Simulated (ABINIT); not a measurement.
Runs of ABINIT 10.8.3 (patched build) on Ta2C. It takes space group P-3m1 (No. 164, trigonal). The conventional cell has a = 3.106 Å, b = 3.106 Å, c = 4.946 Å, α = 90.00°, β = 90.00°, γ = 120.00°. Ta (site symmetry 3m) is surrounded by 3 C at 2.18 Å. Around C (site symmetry -3m) lie 6 Ta at 2.18 Å. 

```tsv
level	gap on the mesh (eV)	pressure (GPa)	largest force (eV/Å)
revPBE	none	6.4	0.30
LDA	none	-8.3	0.11
RPBE	none	7.4	(c)
PW91	none	3.7	0.24
AM05	none	-4.5	0.04
SCAN	none	-3.9	(b)
WC	none	-2.1	(a)
PBEsol	none	(d)	0.04
BLYP	none	12.2	0.54
r2SCAN	none	1.9	0.30
```

Alike in all rows: task single point; potentials or basis JTH PAW PBE v2.0; no spin polarisation; cell as given; k mesh 10 × 10 × 6; cutoff (eV) 626; smearing fermi-dirac 0.05 eV.

Problem. Estimate the missing entries.

Solution. (a) 0.09; (b) 0.19; (c) 0.33; (d) -3.2.

Caveats: the PAW data sets were made with another functional, which shifts forces and pressure a little.

A k mesh can miss the band edges, and the runs leave out spin-orbit coupling on Ta.

A gap of «none» marks a metal or a gap under the smearing width.

Runs at the PBE level aren't shown here.

Cost: 10 timed runs behind this (inputs of 3 atoms) took 85 s to 5.1 min of wall time each (median 96 s), on one thread of Arm Neoverse V1. For example: LDA single point, 85 s; BLYP single point, 93 s; PBEsol single point, 97 s; r2SCAN single point, 5.1 min. Each time covers all that its run computed. The hosts were shared with other jobs, which can slow a run.
